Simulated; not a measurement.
A first try at an equation of state with a fit of Ru, space group P6_3/mmc, using the DFT code, driven from Python.

`run_eos.py`:
```python
"""Energy against volume for Ru, with a fit."""

import dft as az
import numpy as np

vectors0 = np.array([
    [2.7058, 0.0, 0.0],
    [-1.3529, 2.343292, 0.0],
    [0.0, 0.0, 4.2819],
])
sites = [
    ("Ru", (1 / 3, 2 / 3, 0.25)),
    ("Ru", (2 / 3, 1 / 3, 0.75)),
]


def make_crystal(cell):
    crystal = az.Crystal(lattice=az.Lattice.of(cell))
    for symbol, position in sites:
        crystal = crystal.atom(symbol, position)
    return crystal

# uniform scaling of the cell
volumes, energies = [], []
for scale in np.linspace(0.94, 1.06, 7):
    cell = vectors0 * scale ** (1 / 3)
    job = (
        make_crystal(cell)
        .functional(az.Functional.PBE)
        .pseudopotentials("paw")
        .basis(550)  # a bare number is in eV
        .scf(tolerance=1e-10)
        .occupations("Fermi-Dirac", width=0.15)
        .kpoints(12, 12, 7)  # sampling of the Brillouin zone
    )
    r = job.run(threads=1).report
    volumes.append(abs(np.linalg.det(cell)) / len(sites))
    energies.append(r["free_energy_ev"] / len(sites))
    print(f"V = {volumes[-1]:8.4f} A^3/atom  F = {energies[-1]:.5f} eV/atom")

# third-order Birch-Murnaghan: a cubic in V^(-2/3)
x = np.array(volumes) ** (-2 / 3)
poly = np.polynomial.Polynomial.fit(x, energies, 3).convert()
roots = poly.deriv().roots()
x0 = min((r.real for r in roots if abs(r.imag) < 1e-9 and poly.deriv(2)(r.real) > 0), key=lambda r: abs(r - x.mean()))
v0 = x0 ** -1.5
b0 = 4 / 9 * poly.deriv(2)(x0) * v0 ** (-7 / 3) * 160.21766
b1 = 4 + 2 / 3 * x0 * poly.deriv(3)(x0) / poly.deriv(2)(x0)
print(f"V0 = {v0:.4f} A^3/atom, B0 = {b0:.1f} GPa, dB/dP = {b1:.2f}")
```

Running `python run_eos.py` prints:
```text
Traceback (most recent call last):
  File "run_eos.py", line 29, in <module>
    .functional(az.Functional.PBE)
     ^^^^^^^^^^
AttributeError: 'Crystal' object has no attribute 'functional'
```

What is wrong, and how is it mended?

The fault: settings are called on the crystal, without .calculation(). The correction:

```diff
--- before
+++ after
@@ -27,3 +27,3 @@
     job = (
-        make_crystal(cell)
+        make_crystal(cell).calculation()
         .functional(az.Functional.PBE)
```

After the fix:

```console
$ python run_eos.py
V =  12.7602 A^3/atom  F = -5878.63910 eV/atom
V =  13.0317 A^3/atom  F = -5878.68017 eV/atom
V =  13.3032 A^3/atom  F = -5878.70702 eV/atom
V =  13.5746 A^3/atom  F = -5878.72119 eV/atom
V =  13.8461 A^3/atom  F = -5878.72406 eV/atom
V =  14.1176 A^3/atom  F = -5878.71688 eV/atom
V =  14.3891 A^3/atom  F = -5878.70074 eV/atom
V0 = 13.7836 A^3/atom, B0 = 309.1 GPa, dB/dP = 4.86
```

Caveats:
- Total energies depend on the potentials; only differences at equal settings carry meaning.
- Shape and fractional positions are held along the curve, so the bulk modulus is an upper value where they are free to relax.
- The mesh is modest for a metal, so energies can be off by several to tens of meV an atom and pressures by half a GPa or more; differences at equal mesh fare better.
- A Fermi-Dirac width this large means warm electrons, whose thermal share enters the free energy.
- Wall time of the script: 20 s on 1 thread of Arm Neoverse V1 (shared host), peak memory 0.41 GiB.
